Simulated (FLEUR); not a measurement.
# SnS2 (Berndtite-2T) (P-3m1) in FLEUR: notebook

Runs on SnS2 (Berndtite-2T). Level: PBEsol. Tasks: equation of state.

Everything below comes from runs of FLEUR MaX-R8.1 (later development tree). Logs are shortened: lines on timing, memory, paths and dates and some standing lists are left out, and cuts for length are marked.

## (1) The crystal as given

Symmetry: P-3m1, No. 164, trigonal system. Conventional cell: a = 3.639 Å, b = 3.639 Å, c = 5.868 Å, α = 90.00°, β = 90.00°, γ = 120.00°. Around Sn (site symmetry -3m) lie 6 S at 2.56 Å. S (site symmetry 3m) is surrounded by 3 Sn at 2.56 Å.

## (2) Equation of state, PBEsol, 21.09 Å³/atom (volume scaled by 0.94)

File inp.xml:

```xml
<?xml version="1.0" encoding="UTF-8" standalone="no"?>
<fleurInput fleurInputVersion="0.39">
   <comment>
      SnS2                                                                                                
   </comment>
   <calculationSetup>
      <cutoffs Kmax="4.95" Gmax="15.3" GmaxXC="15.3" numbands="0"/>
      <scfLoop itmax="60" minDistance="0.00001" maxIterBroyd="15" imix="Anderson" alpha="0.05" precondParam="0.0" spinf="2.0" sdNocoIR="T"/>
      <coreElectrons ctail="T" frcor="F" kcrel="0" coretail_lmax="0"/>
      <xcFunctional name="PBEs" relativisticCorrections="F"/>
      <magnetism jspins="1"/>
      <soc l_soc="F" theta="0.0" phi="0.0" spav="F"/>
      <expertModes spex="0" secvar="F"/>
      <geometryOptimization l_f="F" forcealpha="1.0" forcemix="BFGS" epsdisp="0.00001" epsforce="0.00001"/>
      <ldaU l_linMix="F" mixParam="0.05" spinf="1.0"/>
   </calculationSetup>
   <cell>
      <bzIntegration valenceElectrons="34.0" mode="hist" fermiSmearingEnergy="0.00183747">
         <kPointListSelection listName="default-1"/>
         <!-- k-points included here -->
         <xi:include xmlns:xi="http://www.w3.org/2001/XInclude" href="kpts.xml"> </xi:include>
      </bzIntegration>
      <!-- symmetry operations included here -->
      <xi:include xmlns:xi="http://www.w3.org/2001/XInclude" href="sym.xml"> </xi:include>
      <bulkLattice scale="0.9795861087">
         <bravaisMatrix>
            <row-1>    6.8767133674193994     0.0000000000000000     0.0000000000000000</row-1>
            <row-2>   -3.4383566837096997     5.9554084707829533     0.0000000000000000</row-2>
            <row-3>    0.0000000000000000     0.0000000000000000    11.0889128991528008</row-3>
         </bravaisMatrix>
      </bulkLattice>
   </cell>
   <atomSpecies>
      <species name="Tin (Sn)" element="Sn" atomicNumber="50">
         <mtSphere radius="2.37" gridPoints="811" logIncrement="0.016"/>
         <atomicCutoffs lmax="10" lnonsphr="10"/>
         <electronConfig flipSpins="F">
            <coreConfig>(1s1/2) (2s1/2) (2p1/2) (2p3/2) (3s1/2) (3p1/2) (3p3/2) (3d3/2) (3d5/2)</coreConfig>
            <valenceConfig>(4s1/2) (4p1/2) (4p3/2) (5s1/2) (4d3/2) (4d5/2) (5p1/2) (5p3/2)</valenceConfig>
            <stateOccupation state="(5p1/2)" spinUp="0.333333" spinDown="0.333333"/>
            <stateOccupation state="(5p3/2)" spinUp="0.666667" spinDown="0.666667"/>
         </electronConfig>
         <energyParameters s="5" p="5" d="4" f="4"/>
         <lo type="SCLO" l="0" n="4" eDeriv="0"/>
         <lo type="SCLO" l="1" n="4" eDeriv="0"/>
         <lo type="SCLO" l="1" n="4" eDeriv="1"/>
         <lo type="SCLO" l="2" n="4" eDeriv="2"/>
         <lo type="SCLO" l="3" n="4" eDeriv="2"/>
      </species>
      <species name="Sulfur (S)" element="S" atomicNumber="16">
         <mtSphere radius="1.98" gridPoints="675" logIncrement="0.017"/>
         <atomicCutoffs lmax="8" lnonsphr="8"/>
         <electronConfig flipSpins="F">
            <coreConfig>(1s1/2) (2s1/2) (2p1/2) (2p3/2)</coreConfig>
            <valenceConfig>(3s1/2) (3p1/2) (3p3/2)</valenceConfig>
            <stateOccupation state="(3p1/2)" spinUp="0.666667" spinDown="0.666667"/>
            <stateOccupation state="(3p3/2)" spinUp="1.333333" spinDown="1.333333"/>
         </electronConfig>
         <energyParameters s="3" p="3" d="3" f="4"/>
         <lo type="SCLO" l="0" n="3" eDeriv="2"/>
         <lo type="SCLO" l="1" n="3" eDeriv="2"/>
         <lo type="SCLO" l="2" n="3" eDeriv="2"/>
         <lo type="SCLO" l="3" n="4" eDeriv="2"/>
      </species>
   </atomSpecies>
   <atomGroups>
      <atomGroup species="Tin (Sn)">
         <relPos label="                   1">.0000000000 .0000000000 .0000000000</relPos>
         <force calculate="T" relaxXYZ="TTT"/>
      </atomGroup>
      <atomGroup species="Sulfur (S)">
         <relPos label="                   2">-1.000/3.000 1.000/3.000 -1.000/4.000</relPos>
         <relPos label="                   3">1.000/3.000 -1.000/3.000 1.000/4.000</relPos>
         <force calculate="T" relaxXYZ="TTT"/>
      </atomGroup>
   </atomGroups>
   <output dos="F" band="F" slice="F">
      <checks vchk="F" cdinf="F"/>
      <bandDOS minEnergy="-.5*Htr" maxEnergy="0.5*Htr" sigma="0.015" storeEVData="T"/>
      <vacuumDOS vacdos="F" integ="F" star="F" nstars="0" locx1="0.0" locy1="0.0" locx2="0.0" locy2="0.0" nstm="0" tworkf="0.0"/>
      <unfoldingBand unfoldBand="F" supercellX="1" supercellY="1" supercellZ="1"/>
      <plotting iplot="0" polar="F">
         <plot TwoD="T" vec1="  1.0  0.0  0.0" vec2="  0.0  1.0  0.0" vec3="  0.0  0.0  1.0" zero="  0.0  0.0  0.0" file="plot"/>
      </plotting>
      <chargeDensitySlicing numkpt="0" minEigenval="0.0" maxEigenval="0.0" nnne="0" pallst="F"/>
      <specialOutput eonly="F"/>
      <moessbauerParams electricFieldGradient="T" isomerShift="T" coreHyperfine="T" valenceHyperfine="T"/>
      <magneticCircularDichroism mcd="F" energyLo="-10.0" energyUp="0.0"/>
   </output>
  <!-- We include the file relax.xml here to enable relaxations (see documentation) -->
  <xi:include xmlns:xi="http://www.w3.org/2001/XInclude" href="relax.xml"> <xi:fallback/> </xi:include>
</fleurInput>
```

Potentials or basis: all-electron, FLAPW.

Command:

```sh
inpgen -f crystal.txt -profile fastHighL
# inp.xml edited to the form shown
mpirun -n 4 fleur_MPI -pe_per_kpt 1
```

Log:

```text
Welcome to FLEUR        (www.flapw.de)
      MaX-Release 8.1          (www.max-centre.eu)

 ========== k-point set info ==========
 Selected k-point list: default-1
 k-point list type: mesh
 8 x 8 x 5
 Number of k points: 40

 ------------Calculation Setup---------------------------
 Number of MPI-tasks      :            4
 Number of PE/node        :            4
 Number of OMP-threads    :            1
 Using exactly            1  PE per kpt
 Using exactly            1  PE per kpt
 Using exactly            1  PE per kpt
 Using exactly            1  PE per kpt
 k-points in parallel     :            4
 pe's per k-point         :            1
 No of k-point loops      :           10
 Eigenvalue solver        :       lapack
 Number of basis functions:          992
 Approximate size of matrices (H+S) per k-point:         0.015 GB
 --------------------------------------------------------
 Iteration:     1   Distance:       8.31421330 me/bohr^3
 Iteration:     2   Distance:       7.61191679 me/bohr^3
 Iteration:     3   Distance:       3.42578042 me/bohr^3
 Iteration:     4   Distance:       1.11128042 me/bohr^3
 Iteration:     5   Distance:       0.98398108 me/bohr^3
 Iteration:     6   Distance:       0.28155378 me/bohr^3
 Iteration:     7   Distance:       0.13975695 me/bohr^3
 Iteration:     8   Distance:       0.08817479 me/bohr^3
 Iteration:     9   Distance:       0.01170485 me/bohr^3
 Iteration:    10   Distance:       0.00991047 me/bohr^3
 Iteration:    11   Distance:       0.00116406 me/bohr^3
 Iteration:    12   Distance:       0.00033612 me/bohr^3
 Iteration:    13   Distance:       0.00010699 me/bohr^3
 Iteration:    14   Distance:       0.00001401 me/bohr^3
 Iteration:    15   Distance:       0.00000974 me/bohr^3

 ********************************************************************
 Run finished successfully
 Stop message:
   all done
 ********************************************************************
```

It took 65 s on 4 MPI ranks of Arm Neoverse V1, shared host.

What came out:

```yaml
Free_energy: -189759.3316 eV
Band_gap_on_the_k_mesh: 1.51 eV, indirect (least direct gap 2.01 eV)
Valence_electrons_inside_the_program's_atomic_spheres: Sn 19.60; S 3.84 (radii Sn 2.37, S 1.98 bohr)
```

Caveat: spin-orbit coupling is left out, which moves the levels of the heavy elements; an odd mesh through Γ misses points on the zone boundary, where band edges often lie; this functional lacks dispersion, which binds the layers, so the pressure and a relaxed spacing across them are unreliable.

## (3) Equation of state, PBEsol, 21.53 Å³/atom (volume scaled by 0.96)

Edit inp.xml of step 2 so:

```diff
@@ -24,3 +24,3 @@
       <xi:include xmlns:xi="http://www.w3.org/2001/XInclude" href="sym.xml"> </xi:include>
-      <bulkLattice scale="0.9795861087">
+      <bulkLattice scale="0.9864848297">
          <bravaisMatrix>
```

Potentials or basis: all-electron, FLAPW.

Command:

```sh
inpgen -f crystal.txt -profile fastHighL
# inp.xml edited to the form shown
mpirun -n 4 fleur_MPI -pe_per_kpt 1
```

Run time: 76 s. Hardware: 4 MPI ranks of Arm Neoverse V1, shared host.

Results (log left out):

* Free energy: -189759.3832 eV
* Band gap on the k mesh: 1.46 eV, indirect (least direct gap 1.96 eV)
* Valence electrons inside the program's atomic spheres: Sn 19.57; S 3.83 (radii Sn 2.37, S 1.98 bohr)

Caveat: spin-orbit coupling is left out, which moves the levels of the heavy elements; an odd mesh through Γ misses points on the zone boundary, where band edges often lie; this functional lacks dispersion, which binds the layers, so the pressure and a relaxed spacing across them are unreliable.

## (4) Equation of state, PBEsol, 21.98 Å³/atom (volume scaled by 0.98)

Edit inp.xml of step 3 so:

```diff
@@ -24,3 +24,3 @@
       <xi:include xmlns:xi="http://www.w3.org/2001/XInclude" href="sym.xml"> </xi:include>
-      <bulkLattice scale="0.9864848297">
+      <bulkLattice scale="0.9932883884">
          <bravaisMatrix>
```

Command:

```sh
inpgen -f crystal.txt -profile fastHighL
# inp.xml edited to the form shown
mpirun -n 4 fleur_MPI -pe_per_kpt 1
```

Run time: 79 s. Hardware: 4 MPI ranks of Arm Neoverse V1, shared host.

Results (log left out):

```yaml
Free_energy: -189759.4167 eV
Band_gap_on_the_k_mesh: 1.42 eV, indirect (least direct gap 1.92 eV)
Valence_electrons_inside_the_program's_atomic_spheres: Sn 19.55; S 3.82 (radii Sn 2.37, S 1.98 bohr)
```

Caveat: spin-orbit coupling is left out, which moves the levels of the heavy elements; an odd mesh through Γ misses points on the zone boundary, where band edges often lie; this functional lacks dispersion, which binds the layers, so the pressure and a relaxed spacing across them are unreliable.

## (5) Equation of state, PBEsol, 22.43 Å³/atom

Edit inp.xml of step 4 so:

```diff
@@ -24,3 +24,3 @@
       <xi:include xmlns:xi="http://www.w3.org/2001/XInclude" href="sym.xml"> </xi:include>
-      <bulkLattice scale="0.9932883884">
+      <bulkLattice scale="1.0000000000">
          <bravaisMatrix>
```

Command:

```sh
inpgen -f crystal.txt -profile fastHighL
# inp.xml edited to the form shown
mpirun -n 4 fleur_MPI -pe_per_kpt 1
```

Run time: 82 s. Hardware: 4 MPI ranks of Arm Neoverse V1, shared host.

Results (log left out):

| Item | Value |
| --- | --- |
| Free energy | -189759.4341 eV |
| Band gap on the k mesh | 1.37 eV, indirect (least direct gap 1.87 eV) |
| Valence electrons inside the program's atomic spheres | Sn 19.53; S 3.80 (radii Sn 2.37, S 1.98 bohr) |

Caveat: spin-orbit coupling is left out, which moves the levels of the heavy elements; an odd mesh through Γ misses points on the zone boundary, where band edges often lie; this functional lacks dispersion, which binds the layers, so the pressure and a relaxed spacing across them are unreliable.

## (6) Equation of state, PBEsol, 22.88 Å³/atom (volume scaled by 1.02)

Edit inp.xml of step 5 so:

```diff
@@ -24,3 +24,3 @@
       <xi:include xmlns:xi="http://www.w3.org/2001/XInclude" href="sym.xml"> </xi:include>
-      <bulkLattice scale="1.0000000000">
+      <bulkLattice scale="1.0066227096">
          <bravaisMatrix>
```

Potentials or basis: all-electron, FLAPW.

Command:

```sh
inpgen -f crystal.txt -profile fastHighL
# inp.xml edited to the form shown
mpirun -n 4 fleur_MPI -pe_per_kpt 1
```

Wall time 86 s (4 MPI ranks of Arm Neoverse V1, shared host).

It converged, with:

| Property | Result |
| --- | --- |
| Free energy | -189759.4370 eV |
| Band gap on the k mesh | 1.33 eV, indirect (least direct gap 1.75 eV) |
| Valence electrons inside the program's atomic spheres | Sn 19.51; S 3.79 (radii Sn 2.37, S 1.98 bohr) |

Caveat: spin-orbit coupling is left out, which moves the levels of the heavy elements; an odd mesh through Γ misses points on the zone boundary, where band edges often lie; this functional lacks dispersion, which binds the layers, so the pressure and a relaxed spacing across them are unreliable.

## (7) Equation of state, PBEsol, 23.33 Å³/atom (volume scaled by 1.04)

Edit inp.xml of step 6 so:

```diff
@@ -24,3 +24,3 @@
       <xi:include xmlns:xi="http://www.w3.org/2001/XInclude" href="sym.xml"> </xi:include>
-      <bulkLattice scale="1.0066227096">
+      <bulkLattice scale="1.0131594038">
          <bravaisMatrix>
```

Command:

```sh
inpgen -f crystal.txt -profile fastHighL
# inp.xml edited to the form shown
mpirun -n 4 fleur_MPI -pe_per_kpt 1
```

Wall time 92 s (4 MPI ranks of Arm Neoverse V1, shared host).

The run converged. Its results:

```yaml
Free_energy: -189759.4270 eV
Band_gap_on_the_k_mesh: 1.29 eV, indirect (least direct gap 1.64 eV)
Valence_electrons_inside_the_program's_atomic_spheres: Sn 19.49; S 3.78 (radii Sn 2.37, S 1.98 bohr)
```

Caveat: spin-orbit coupling is left out, which moves the levels of the heavy elements; an odd mesh through Γ misses points on the zone boundary, where band edges often lie; this functional lacks dispersion, which binds the layers, so the pressure and a relaxed spacing across them are unreliable.

## (8) Equation of state, PBEsol, 23.78 Å³/atom (volume scaled by 1.06)

Edit inp.xml of step 7 so:

```diff
@@ -24,3 +24,3 @@
       <xi:include xmlns:xi="http://www.w3.org/2001/XInclude" href="sym.xml"> </xi:include>
-      <bulkLattice scale="1.0131594038">
+      <bulkLattice scale="1.0196128224">
          <bravaisMatrix>
```

Command:

```sh
inpgen -f crystal.txt -profile fastHighL
# inp.xml edited to the form shown
mpirun -n 4 fleur_MPI -pe_per_kpt 1
```

Run time: 97 s. Hardware: 4 MPI ranks of Arm Neoverse V1, shared host.

It converged, with:

```
Free energy                                           : -189759.4056 eV
Band gap on the k mesh                                : 1.25 eV, indirect (least direct gap 1.54 eV)
Valence electrons inside the program's atomic spheres : Sn 19.47; S 3.77 (radii Sn 2.37, S 1.98 bohr)
```

Caveat: spin-orbit coupling is left out, which moves the levels of the heavy elements; an odd mesh through Γ misses points on the zone boundary, where band edges often lie; this functional lacks dispersion, which binds the layers, so the pressure and a relaxed spacing across them are unreliable.

## (9) Equation of state, PBEsol

Potentials or basis: all-electron, FLAPW.

This step only gathers the single runs of the series.

What came out:

* Equilibrium volume: 22.75 Å³/atom
* Bulk modulus at fixed shape and positions: 80 GPa
* Pressure derivative of the bulk modulus: 4.7

Energy against volume, from the lowest point:
```
volume (Å³/atom)  energy (meV/atom)
          21.086              35.13
          21.535              17.93
          21.983               6.76
          22.432               0.98
          22.880               0.00
          23.329               3.32
          23.778              10.47
```

Caveat: the cell was scaled at fixed shape and fractional positions, which overstates the stiffness of a crystal with free parameters, most of all of layers and chains; this functional lacks dispersion, which binds the layers, so the pressure and a relaxed spacing across them are unreliable.
